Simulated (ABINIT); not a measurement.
Crystal: ZrPbO3.

```
Pb Zr O
1.0
     4.20893    0.00000    0.00000
     0.00000    4.20893    0.00000
     0.00000    0.00000    4.20893
Pb Zr O
1 1 3
Direct
  0.50000 0.50000 0.50000
  0.00000 0.00000 0.00000
  0.00000 0.50000 0.00000
  0.00000 0.00000 0.50000
  0.50000 0.00000 0.00000
```

The cell is a database's computed one.

Base run:

* Program: ABINIT 10.8.3 (patched build)
* Functional: LDA
* Potentials or basis: JTH PAW LDA v2.0
* Cutoff: 626 eV
* k mesh: 6 × 6 × 6
* Occupations: fermi-dirac, width 0.05 eV
* Spin: no spin polarisation

Its results: band gap on the k mesh 2.16 eV, indirect (least direct gap 2.32 eV); pressure -11.5 GPa.

Q: The run is repeated on the same cell with these changes: functional from LDA to PBEsol; potentials or basis from JTH PAW LDA v2.0 to JTH PAW PBE v2.0. What comes out?

A: Band gap on the k mesh 2.18 eV, indirect (least direct gap 2.33 eV); pressure -7.7 GPa.

Caveats: spin-orbit coupling is left out, which as a rule narrows the gap of such compounds by several tenths of an eV; the PAW data sets were made with another functional, which shifts forces and pressure a little (some runs).

Wall times with 5 atoms in the input: LDA band structure, 3.4 min; PBEsol band structure, 4.9 min. They ran on one thread of AMD EPYC 7R43 (Zen 3). Launch command: `abinit run.abi > log 2>&1`. Each time covers all that its run computed. The hosts were shared, so the times are rough.
